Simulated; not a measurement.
# Relativity in ThP

```
Th P
1.0
     0.00000    2.91350    2.91350
     2.91350    0.00000    2.91350
     2.91350    2.91350    0.00000
Th P
1 1
Direct
  0.00000 0.00000 0.00000
  0.50000 0.50000 0.50000
```

Atoms are numbered in the order listed.

The cell is COD entry 2300553, as deposited and not checked against the literature; nothing was relaxed.

One fixed cell is solved with PBE by LAPW (all electrons) under different relativistic treatments. Pressure is positive in compression.

Sampling and basis: a Γ-centred 12×12×12 k mesh, Fermi–Dirac smearing of 0.03 eV, basis error target 0.25 meV/atom, no spin polarisation.

Q: Order the settings by the pressure that they give at this fixed cell, lowest first.
A. non-relativistic
B. with spin–orbit coupling
C. scalar-relativistic

A: B (1.52 GPa), C (1.80 GPa), A (8.59 GPa).

```
                 setting  P (GPa)  lowest level at Γ above −25 eV, from the valence-band top or, without a gap, the Fermi level (eV)
     scalar-relativistic     1.80                                                                                             -17.26
        non-relativistic     8.59                                                                                             -13.25
with spin–orbit coupling     1.52                                                                                             -23.00
```

Cost: 3 timed runs behind this (inputs of 2 atoms) took 20 s to 2.2 min of wall time each, on one thread of Intel Xeon Platinum 8488C (Sapphire Rapids), where recorded. Launch command of the longest: `dft run input.yaml --threads 1 --pin off --max-ram 2048MiB --backend cpu --events-out ev --progress --plain --runs-dir out`. Some hosts were shared with other jobs. The program was a development build.
